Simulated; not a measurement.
# CaF2 (Pmc2_1), stationary points along a deformation path

The calculation used DFT LDA, scalar-relativistic, plane waves, PAW. Settings: plane waves to 420 eV, k-mesh 8×6×6 (Γ-centred), Gaussian smearing 0.05 eV. No spin polarisation. Energies are free energies at this smearing, counted from the undisturbed cell; pressure is positive in compression.

The starting cell (relaxed at this level; this form isn't the usual structure):

```
Ca F
1.0
     3.39099    0.00000    0.00000
     0.00000    4.04540    0.00000
     0.00000    0.00000    5.77515
Ca F
2 4
Direct
  0.00000 0.14416 0.70220
  0.00000 0.85584 0.20220
  0.50000 0.09140 0.97979
  0.00000 0.63299 0.85101
  0.00000 0.36701 0.35101
  0.50000 0.90860 0.47979
```

At fixed volume and fractional coordinates, lengths along (0.000, 0.000, 1.000) are scaled against those across it; ρ is that ratio over its starting value. V = 13.204 Å³/atom. Δσ is the stress along the axis less the mean stress across it (compression positive).

| ρ | ΔE (meV/atom) | Δσ (GPa) | space group |
| --- | --- | --- | --- |
| 0.850 | 87.5 | 19.60 | Pmc2_1 |
| 0.920 | 23.0 | 10.06 | Pmc2_1 |
| 0.960 | 5.5 | 4.91 | Pmc2_1 |
| 1.000 | 0.0 | 0.00 | Pmc2_1 |
| 1.050 | 7.7 | -5.77 | Pmc2_1 |
| 1.100 | 29.4 | -11.15 | Pmc2_1 |
| 1.200 | 106.0 | -20.77 | Pmc2_1 |

Q: How does the stress give the slope of the energy, and where is the energy stationary?

A: Along the path d ln(length) is 2/3 d ln ρ on the axis and −1/3 d ln ρ across it, so dE/d ln ρ = −(2/3) V Δσ: the energy falls with ρ where Δσ is positive. Δσ vanishes or changes sign at ρ = 1.000 (Pmc2_1), a minimum at 0.0 meV/atom. Pairs of stationary points between two samples would go unseen, and could change a minimum read from distant neighbours into a maximum.

Q: Integrate that slope from ρ = 1 to 1.200 by the trapezoid rule.

A: With V/N in Å³ and 1 eV/Å³ = 160.2 GPa the slopes at ρ = 1.000, 1.050, 1.100, 1.200 are 0, 317, 613, 1141 meV/atom per unit of ln ρ. The steps add 7.7 + 21.6 + 76.3 = 105.7 meV/atom, against 106.0 from the energies; the trapezoid rule misses the curvature of the slope within each step.

Forces appear on the atoms along this scan, and letting them relax would lower the energy and soften the response.

Cost: 7 runs of about 3 core-minutes in all, on Intel Xeon Processor @ 2.50GHz (Skylake/Cascade Lake) (shared hosts).